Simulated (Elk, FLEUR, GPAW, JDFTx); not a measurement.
# HfC: energy against volume and a worked fit

```xyz
2
Lattice="0.0000 2.3250 2.3250 2.3250 0.0000 2.3250 2.3250 2.3250 0.0000" Properties=species:S:1:pos:R:3 pbc="T T T"
Hf    2.3250    2.3250    2.3250
C     0.0000    0.0000    0.0000
```

The cell was scaled at fixed shape and fractions and run with GPAW, PAW data sets generated for this functional, cutoff 800 eV; PBEsol, k mesh 10 × 10 × 10 on the cell of 2 atoms, fermi-dirac occupations of 0.05 eV, no spin polarisation, no spin-orbit coupling. Energies are those that the program minimises, any entropy of the smearing included. For a metal such a mesh isn't converged to the digits shown.

```csv
V (Å³/atom),energy over the lowest row (meV/atom)
11.8140,16.65
12.0654,3.85
12.3167,0.00
12.5681,4.25
12.8194,?
13.0708,33.96
13.3222,58.05
```

**Question.** Fit the third-order Birch-Murnaghan form, give V0, B0 and B′, and predict the energy left open.

**Answer.** With y = (V0/V)^(2/3), E = E0 + (9 V0 B0/16) [(y - 1)³ B′ + (y - 1)² (6 - 4y)]. Least squares through the rows shown give V0 = 12.3060 Å³/atom, E0 = 0.00 meV, B0 = 253.4 GPa (1 eV/Å³ = 160.218 GPa) and B′ = 4.04, with a largest miss of 0.01 meV. At V = 12.8194 the form with these constants gives 15.81 meV; the run gave 15.81 meV an atom. Other set-ups at this level, from all their volumes (Å³/atom, GPa): Elk, all-electron APW+lo, large basis: V0 12.227, B0 248; FLEUR, all-electron, FLAPW: V0 12.228, B0 247.7; JDFTx, PseudoDojo-SR-PBEsol-0.4.1-standard: V0 12.247, B0 251.2; JDFTx, PseudoDojo-SR-PBEsol-0.4.1-standard with smoothed tails: V0 12.248, B0 251.2. Measured volume: 12.5 Å³/atom (a printed reference work), so the fit lies -1.6 % from it. The runs are for a static lattice.

Wall times with 2 atoms in the input, where recorded: PBEsol equation of state in GPAW, 2.5 min on one thread of Arm Neoverse V2. The times give a sense of scale. The hosts were shared with other jobs, which can slow a run.
